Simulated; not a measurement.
Runs of the program on GaN. The structure is hexagonal, space group P6_3mc (No. 186). The conventional cell has a = 3.180 Å, b = 3.180 Å, c = 5.166 Å, α = 90.00°, β = 90.00°, γ = 120.00°. Ga (site symmetry 3m) is surrounded by 4 N at 1.94 to 1.95 Å. Around N (site symmetry 3m) lie 4 Ga at 1.94 to 1.95 Å.

```csv
task,level,cutoff (eV),gap on the mesh (eV),pressure (GPa),V0 of scaled cells (Å³/atom),B0 (GPa),largest force (eV/Å)
equation of state,PBEsol,-,-,-,(a),189,-
band structure,r2SCAN,395,2.40,1.2,-,-,0.14
equation of state,LDA,-,-,-,11.06,202,-
band structure,PBEsol,395,1.92,(c),-,-,0.13
band structure,LDA,396,1.98,(b),-,-,0.13
```

Alike in all rows: potentials or basis all-electron LAPW, scalar-relativistic; no spin polarisation; cell as given; k mesh 10 × 10 × 5; smearing fermi-dirac 0.05 eV; basis error allowed 0.002 eV/atom.

Estimate the missing entries.

(a) 11.37; (b) -4.3; (c) 1.0.

Caveats: the cell was scaled at fixed shape and fractional positions, which overstates the stiffness of a crystal with free parameters, most of all of layers and chains (some runs).

A k mesh can miss the band edges, and the runs leave out spin-orbit coupling on Ga.

Runs at the PBE level aren't shown here.

Wall time of the runs with 4 atoms in the input: LDA band structure, 12 s; PBEsol band structure, 12 s; r2SCAN band structure, 14 s; LDA equation of state, 2.5 min; PBEsol equation of state, 2.6 min. They ran on 2 threads of Arm Neoverse V2 or Intel Xeon 6975P-C (Granite Rapids). Each time covers all that its run computed. The hosts were shared with other jobs. The program was a development build.
